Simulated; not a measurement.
VS2: what changed settings do

All trials start from this input:

```yaml
crystal:
  lattice:
    - [3.2696652275, 0.0, 0.0]
    - [-1.6348326138, 2.8316131489, 0.0]
    - [0.0, 0.0, 5.93307177]
  atoms:
    - { symbol: V, position: [0.0, 0.0, 0.0], spin: -2.0 }
    - { symbol: S, position: [0.66666667, 0.33333333, 0.76062333] }
    - { symbol: S, position: [0.33333333, 0.66666667, 0.23937667] }
basis:
  ecutwfc: 420
kpoints:
  mp_grid: { grid: [6, 6, 4] }
hamiltonian:
  xc: pbe
scf:
  occupations: { method: gaussian, width: 0.1 }
  lower_state_search: "off"
output:
  forces: true
  stress: true
  eigenvalues: true
  populations: true
magnetization:
  spin_polarized: true
```

Command:

```bash
dft run input.yaml --threads 1 --pin off --max-ram 1331MiB --backend cpu --events-out ev --progress --plain --runs-dir out
```

The run converges in 19 SCF iterations on 24 irreducible k-points: pressure -1.03 GPa, largest force 0.203 eV/Å, no gap, cell moment -0.62 μB.

Settings here are deliberately varied, not converged. Each trial's input is given as a difference from the reference's; energies are extrapolated to zero smearing where there is one, and pressure is positive in compression.

Trial 1:

```diff
 scf:
-  occupations: { method: gaussian, width: 0.1 }
+  occupations: { method: gaussian, width: 0.095 }
```

The run converges in 19 SCF iterations on 24 irreducible k-points: the reference's energy to 0.01 meV per atom, pressure -1.04 GPa, largest force 0.205 eV/Å, no gap, cell moment -0.62 μB.

Trial 2:

```diff
 kpoints:
-  mp_grid: { grid: [6, 6, 4] }
+  mp_grid: { kspacing: 0.65 }
+  band_path: { path: [[0, 0, 0], [0.5, 0, 0], [0.5, 0.5, 0.5]], npoints: 8 }
+accuracy: medium
```

The run converges in 47 SCF iterations on 8 irreducible k-points: energy 9.91 meV per atom above the reference, pressure -1.80 GPa, largest force 0.220 eV/Å, no gap, cell moment -0.12 μB. It warns that the starting moments were lost.

Trial 3:

```diff
 kpoints:
-  mp_grid: { grid: [6, 6, 4] }
+  mp_grid: { grid: [3, 3, 1] }
 scf:
-  occupations: { method: gaussian, width: 0.1 }
+  occupations: { method: tetrahedron_uncorrected }
+  n_extra_bands: 30
 output:
+  efg: {}
```

The run converges in 16 SCF iterations on 3 irreducible k-points: energy 36.0 meV per atom above the reference, pressure 1.31 GPa, largest force 0.035 eV/Å, gap on the sampled k-points 0.21 eV (the reference is a metal, so it comes from the sampling or the changed settings), cell moment -1.00 μB. It warns that the printed bands weren't solved further after the SCF.

Trial 4:

```diff
 basis:
+  ecutrho_ratio: 5
 kpoints:
-  mp_grid: { grid: [6, 6, 4] }
+  mp_grid: { grid: [3, 3, 1] }
 hamiltonian:
+  hubbard: { sites: [{ species: V, l: d, u_eff: 2.5 }] }
```

The run converges in 18 SCF iterations on 3 irreducible k-points: pressure 3.69 GPa, largest force 0.278 eV/Å, cell moment -1.01 μB. Under a U the state reached may not be the lowest.

Trial 5:

```diff
 kpoints:
-  mp_grid: { grid: [6, 6, 4] }
+  mp_grid: { grid: [3, 3, 2], shift: [0, 0, 0.5] }
 scf:
-  occupations: { method: gaussian, width: 0.1 }
+  occupations: { method: fixed }
+  max_iter: 100
```

The program refuses the input:

```text
Error: inconsistent input (scf.occupations.method, magnetization): a σ = 0 step fill (method: fixed, or a smearing width below the step floor) cannot realise an odd electron count (25) without a locked total moment — the per-k integer fill puts the same N_el/2 bands in each spin channel …
```

Next try, with these keys changed back:

```diff
 scf:
-  occupations: { method: fixed }
+  occupations: { method: gaussian, width: 0.1 }
```

The run converges in 20 SCF iterations on 4 irreducible k-points: energy 22.0 meV per atom above the reference, pressure -2.17 GPa, largest force 0.296 eV/Å, no gap, cell moment -0.34 μB.

Trial 6:

```diff
 basis:
-  ecutwfc: 420
+  ecutrho_ratio: 2
 kpoints:
-  mp_grid: { grid: [6, 6, 4] }
+  mp_grid: { grid: [3, 3, 1] }
 scf:
+  max_iter: 67
 output:
-  eigenvalues: true
+  eigenvalues: false
```

The run converges in 31 SCF iterations on 3 irreducible k-points: energy 23.2 meV per atom above the reference, pressure -1.88 GPa, largest force 0.434 eV/Å, cell moment -0.33 μB. It warns that the density cutoff lies under the recommended one.

Trial 7:

```diff
-basis:
-  ecutwfc: 420
+basis: {}
 kpoints:
-  mp_grid: { grid: [6, 6, 4] }
+  mp_grid: { kspacing: 1.2 }
 scf:
-  occupations: { method: gaussian, width: 0.1 }
+  occupations: { method: fermi_dirac, width: "600 K" }
+  max_iter: 100
```

The run converges in 23 SCF iterations on 2 irreducible k-points: energy 335 meV per atom above the reference, pressure 3.91 GPa, largest force 0.316 eV/Å, cell moment -1.08 μB.

Trial 8:

```diff
 crystal:
   atoms:
-    - { symbol: V, position: [0.0, 0.0, 0.0], spin: -2.0 }
+    - { symbol: V, position: [0.0, 0.0, 0.0], spin: 5.0 }
 kpoints:
-  mp_grid: { grid: [6, 6, 4] }
+  mp_grid: { kspacing: 1.2 }
 hamiltonian:
-  xc: pbe
+  xc: rpbe
 scf:
-  occupations: { method: gaussian, width: 0.1 }
+  occupations: { method: fermi_dirac, width: "1000 K" }
+  n_extra_bands: 3
 magnetization:
+  magnetic_field: 1
```

The run converges in 26 SCF iterations on 2 irreducible k-points: pressure 6.91 GPa, largest force 0.419 eV/Å, cell moment 1.25 μB (in the typed magnetic field). It warns that the bands leave little room for a larger moment. Forces of RPBE on these PAW sets can be off by 10 %.

Trial 9 (origin moved):

```diff
 crystal:
   atoms:
-    - { symbol: V, position: [0.0, 0.0, 0.0], spin: -2.0 }
-    - { symbol: S, position: [0.66666667, 0.33333333, 0.76062333] }
-    - { symbol: S, position: [0.33333333, 0.66666667, 0.23937667] }
+    - { symbol: V, position: [0.28, 0.096, 0.997], spin: -2.0 }
+    - { symbol: S, position: [0.9466666667, 0.4293333333, 1.75762333] }
+    - { symbol: S, position: [0.6133333333, 0.7626666667, 1.23637667] }
 hamiltonian:
+  dispersion: d3bj
 scf:
-  occupations: { method: gaussian, width: 0.1 }
+  occupations: { method: cold, width: 0.0011 }
```

The run converges in 80 SCF iterations on 24 irreducible k-points: pressure -4.52 GPa, largest force 0.224 eV/Å, no gap, cell moment -0.61 μB. It warns that the state wasn't tested for a lower one.

Trial 10:

```diff
 hamiltonian:
+  dispersion: d4
 scf:
+  max_iter: 50
+nspin: 2
```

The program refuses the input:

```text
Error: YAML parse error: error: line 28 column 1: unknown field `nspin`, expected one of crystal, accuracy, basis, kpoints, hamiltonian, magnetization, projection, total_charge, correlation, batch, efield, external_charges, scf, relax, neb, saddle, md, ramp, phonons, dielectric, real_time, elastic, magnetic_configurations, gw, evaluate, workflow, output, checkpoint, execution
```

Next try, without the unknown key:

```diff
-nspin: 2
```

The run converges in 19 SCF iterations on 24 irreducible k-points: pressure -3.80 GPa, largest force 0.193 eV/Å, no gap, cell moment -0.62 μB.

Trial 11:

```diff
 kpoints:
-  mp_grid: { grid: [6, 6, 4] }
+  mp_grid: { grid: [3, 3, 1] }
 scf:
-  lower_state_search: "off"
+  lower_state_search: standard
+relax:
+  adjacent_minimum: "off"
+  f_tol: 0.05
+  max_steps: 10
```

The relaxation ends after 3 steps and 31 SCF iterations, 4.23 meV per atom in free energy under its start, at 18.31 Å³/atom: energy 19.0 meV per atom above the reference, pressure -4.06 GPa, largest force 0.036 eV/Å, no gap, cell moment -0.33 μB. It warns that the SCF threshold is loose for the stress.

Trial 12 (volume scaled):

```diff
 crystal:
   lattice:
-    - [3.2696652275, 0.0, 0.0]
-    - [-1.6348326138, 2.8316131489, 0.0]
-    - [0.0, 0.0, 5.93307177]
+    - [3.4745377724, 0.0, 0.0]
+    - [-1.7372688862, 3.0090379773, 0.0]
+    - [0.0, 0.0, 6.304829558]
 kpoints:
-  mp_grid: { grid: [6, 6, 4] }
+  mp_grid: { grid: [1, 4, 3] }
 hamiltonian:
+  hubbard: { sites: [{ species: V, l: d, u_eff: 2.3 }] }
 scf:
+  n_extra_bands: 1
+  max_iter: 30
+  convergence: { dr2_threshold: "1e-8 eV" }
```

The run converges in 17 SCF iterations on 7 irreducible k-points: pressure -2.07 GPa, largest force 1.554 eV/Å, no gap, cell moment -1.00 μB. It warns that the count of filled bands differs between k-points; that the bands leave little room for a larger moment; that the SCF threshold is loose for the stress; that the mesh lowers the symmetry.

Wall time of the runs with 3 atoms in the input, where recorded: RPBE single point, 3.2 s; PBE+U single point (2 runs), 3.9 to 4.4 s each; PBE single point (7 runs), 3 to 16 s each; PBE relaxation, 6.8 s; PBE+D4 single point, 9.8 s; PBE+D3(BJ) single point, 28 s. They ran on one thread (processor not recorded). Each time covers all that its run computed. The program was a development build.
